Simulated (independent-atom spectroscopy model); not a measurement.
## MnS₂: microprobe k-ratios

Material: MnS₂, density 3.49 g/cm³ (from a cell in the Crystallography Open Database). Simulated microprobe data: single-scattering Monte Carlo (8000 tracks, Dirac elastic cross sections, Joy-Luo stopping), k-ratios against notional pure-element standards, absorption on the way out, no fluorescence or Coster-Kronig feeding. H to Be give no line.

Input settings:

```yaml
task: "epma"
elements: ["Mn", "S"]
counts: [1, 2]
density: 3.49   # g/cm^3
beam_energy: 15.0   # keV
take_off_angle: 40   # deg
```

Beam 15 keV at normal incidence, take-off angle 40°.

| line | mass share (%) | k-ratio | k / mass fraction | escaping fraction | mean depth (nm) |
| --- | --- | --- | --- | --- | --- |
| Mn Kα | 46.1 | 0.420 | 0.91 | 0.97 | 380 |
| S Kα | 53.9 | 0.523 | 0.97 | 0.86 | 480 |

Run: 0.67 s of CPU time on 1 thread of Intel(R) Xeon(R) Processor @ 2.60GHz (shared host), peak memory 0.87 GiB. The time includes the standards where they had not yet been cached.
